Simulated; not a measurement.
# Cu2Se

```
Cu Se
1.0
     0.00000    2.92000    2.92000
     2.92000    0.00000    2.92000
     2.92000    2.92000    0.00000
Cu Se
2 1
Direct
  0.75000 0.75000 0.75000
  0.50000 0.50000 0.50000
  0.00000 0.00000 0.00000
```

Atom numbers follow the list: Cu1, Cu2, Se3.

The cell is COD entry 9008064, as deposited and not checked against the literature; nothing was relaxed. It is an old determination, and later ones may differ.

These are results of DFT, PBE, all-electron LAPW, scalar-relativistic, not measurements.

Numerical set-up: a Γ-centred 12×12×12 k mesh, Fermi–Dirac smearing of 0.05 eV, basis error target 0.5 meV/atom, no spin polarisation.

* Band gap: none at this level of theory (metallic, semimetallic, or a small gap that the functional closes)
* Löwdin charges (with 0.27 e of the cell spilling out of the atomic basis, so their sizes and signs hang on that basis): Cu1 0.50, Cu2 0.41, Se3 -0.64 e
* Volume per atom: 112.0 bohr³

**Question.** Pressure at this cell: what does the calculation give?

**Answer.** -1.58 GPa.

**Question.** Predict this quantity. Density of states at the Fermi level (0.2 eV bin).

**Answer.** 0.08 states/eV per cell.

Run time: the run behind this (3 atoms in its input) took 74 s of wall time on one thread (processor not recorded). The program was a development build.
